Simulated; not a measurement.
# Settings and field gradients in K2Ca2C3O9

Cell: a measured structure from the Crystallography Open Database (COD), atoms as given.

Space group R3:H (No. 146); a = 13.0100, c = 8.6150 Å, γ = 120.00°.

| site | Wyckoff | site symmetry | x | y | z |
| --- | --- | --- | --- | --- | --- |
| K1 | 3a | 3. | 0.0000 | 0.0000 | 0.8722 |
| K2 | 9b | 1 | 0.2501 | 0.8961 | 0.4504 |
| Ca5 | 3a | 3. | 0.0000 | 0.0000 | 0.4455 |
| Ca6 | 9b | 1 | 0.9350 | 0.7254 | 0.2352 |
| C9 | 9b | 1 | 0.8045 | 0.9958 | 0.6110 |
| C12 | 9b | 1 | 0.4742 | 0.1921 | 0.4604 |
| O15 | 9b | 1 | 0.7269 | 0.0010 | 0.6979 |
| O18 | 9b | 1 | 0.0828 | 0.1628 | 0.6367 |
| O21 | 9b | 1 | 0.9298 | 0.7809 | 0.4985 |
| O24 | 9b | 1 | 0.6292 | 0.5369 | 0.4290 |
| O27 | 9b | 1 | 0.4564 | 0.2532 | 0.3582 |
| O30 | 9b | 1 | 0.0962 | 0.9354 | 0.2628 |

One atom of each set is listed; the run and its k-mesh use a cell of 32 atoms with edges of 8.04, 8.04, 8.04 Å.

Reference run. The numbers come from a DFT calculation (PBE, plane waves and PAW, scalar-relativistic, 420 eV cutoff, Γ-centred 3×3×3 k-points, Fermi–Dirac smearing 0.02 eV).

It gives V_zz (10²¹ V/m²) O21 11.61 (η 0.96), C12 2.69 (η 0.06), K2 -1.74 (η 0.64), among others. Each of these runs changes the input as listed (caps on SCF iterations aside):

A. hamiltonian.xc: pbe → pbesol; scf.n_extra_bands: not typed → 16
B. scf.eigensolver.kind: not typed → davidson; basis.precision: not typed → f64; kpoints.mp_grid.grid: [3, 3, 3] → [1, 1, 1]

Q: How does each run end, and how far do the gradients move?

A: 

| run | O21 V_zz (η) | C12 V_zz (η) | K2 V_zz (η) | largest change of a gradient tensor, all atoms | note |
| --- | --- | --- | --- | --- | --- |
| A | 11.25 (0.97) | 2.68 (0.06) | -1.66 (0.64) | 0.36 | converged; another functional |
| B | 11.64 (0.96) | 2.67 (0.06) | -1.71 (0.58) | 0.18 | converged; mesh coarser than the reference's |

Run A moves them most, on O21 (V_zz from 11.61 to 11.25); against its own size the tensor moves most on K1 among sites above 0.3 (by 0.08, V_zz from -0.54 to -0.46).

Run A changes hamiltonian.xc, scf.n_extra_bands together, so the table can't tell their shares apart.

Run B changes basis.precision, kpoints.mp_grid.grid together, so the table can't tell their shares apart.

On the reference run: The calculated pressure of 5 GPa (PBE) comes partly from the unrelaxed atoms: it is 2.3 GPa once they are relaxed in the same cell. The largest force is 1.9 eV/Å, so the atoms aren't at the calculated equilibrium and relaxing them would move these values.

Cost: 4 timed runs behind this (inputs of 32 atoms) took 14 s to 3.8 min of wall time each, on one thread of Arm Neoverse V2. Launch command: `dft run input.yaml --threads 1 --pin off --max-ram 3072MiB --backend cpu --events-out ev --progress --plain --runs-dir out`. The hosts were shared with other jobs. The program was a development build.
